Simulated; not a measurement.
**Property card for TaGa3**

Method: DFT PBE, scalar-relativistic, plane waves, PAW.

Plane waves to 420 eV, a k mesh through Γ of 16×16×16 on the computed 4-atom cell and Gaussian smearing (0.10 eV); no spin polarisation.

The structure is relaxed at this level of theory with its symmetry kept. Whether it is the stable form of this composition wasn't checked.

It takes space group I4/mmm (No. 139, tetragonal). The conventional cell has a = 3.829 Å, b = 3.829 Å, c = 8.756 Å, α = 90.00°, β = 90.00°, γ = 90.00°. Around Ta (site symmetry 4/mmm) lie 12 Ga at 2.71 to 2.91 Å. Ga (site symmetry 4/mmm) is surrounded by 4 Ta at 2.71 Å and 8 Ga at 2.91 Å. Ga (site symmetry -4m2) is surrounded by 8 Ga at 2.71 to 2.91 Å and 4 Ta at 2.91 Å.

| Property | Result |
| --- | --- |
| Volume per atom | 16.05 Å³ |
| Formation energy from the elements' standard states (uncorrected) | -0.163 eV/atom |
| Kohn–Sham band gap | none (metal) |
| Density of states at the Fermi level | 0.74 states/eV per cell |
| Löwdin character within 0.5 eV of the Fermi level | Ta 5d 53 %, Ga 4p 25 %, Ga 4s 15 % |
| Bulk modulus | 126 GPa |
| Its pressure derivative | 4.6 |
| Bader charges (e) | Ta (1 in the cell) 0.61, Ga (1 in the cell) -0.26, Ga (2 in the cell) -0.17 |

Spin-orbit coupling is left out, which matters for the bands of heavy elements.

Cost: 6 runs of about 17 core-minutes in all, on AMD EPYC 7R43 (Zen 3) (shared hosts).